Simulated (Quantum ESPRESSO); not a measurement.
LaS under changes of volume

One of the cells (25.077 Å³/atom); the others are scaled copies at fixed shape and fractional positions:

```
La S
1.0
     0.00000    2.92700    2.92700
     2.92700    0.00000    2.92700
     2.92700    2.92700    0.00000
La S
1 1
Direct
  0.00000 0.00000 0.00000
  0.50000 0.50000 0.50000
```

- Program: Quantum ESPRESSO 7.5
- Functional: PBEsol
- Potentials or basis: PseudoDojo 0.4.1 SR PBEsol standard
- Cutoff: 1497 eV
- Density cutoff: 5987 eV
- k mesh: 8 × 8 × 8
- Occupations: fermi-dirac, width 0.05 eV
- Spin: no spin polarisation

```tsv
volume (Å³/atom)	energy over the lowest point (meV/atom)	pressure (GPa)
23.572	8.96	3.5
24.074	?	?
24.575	0.00	-0.5
25.077	4.24	-2.2
25.578	13.47	-3.7
26.080	27.15	-5.0
26.581	44.81	-6.2
```

Q: What does the run at 24.074 Å³/atom give?

A: Energy over the lowest point 1.35 meV/atom; pressure 1.4 GPa.

Worked out: A Birch-Murnaghan fit of order 3 (a polynomial in V^(-2/3)) to the other rows has its minimum at 24.44 Å³/atom with B0 = V·E''(V) = 90 GPa and B' = 4.5. It gives 1.35 meV/atom at 24.074 Å³/atom, against the run's 1.35, and -dE/dV = 1.4 GPa, against 1.4.

Energies are extrapolated to zero smearing.

Time and hardware: 7 timed runs behind this (PBEsol single point; inputs of 2 atoms) needed 1.7 to 1.9 min of wall time each (median 1.8 min), on one thread of Arm Neoverse V1. Launch command: `OMP_NUM_THREADS=1 pw.x -in pw.in > pw.out`. The hosts were shared, so the times are rough.
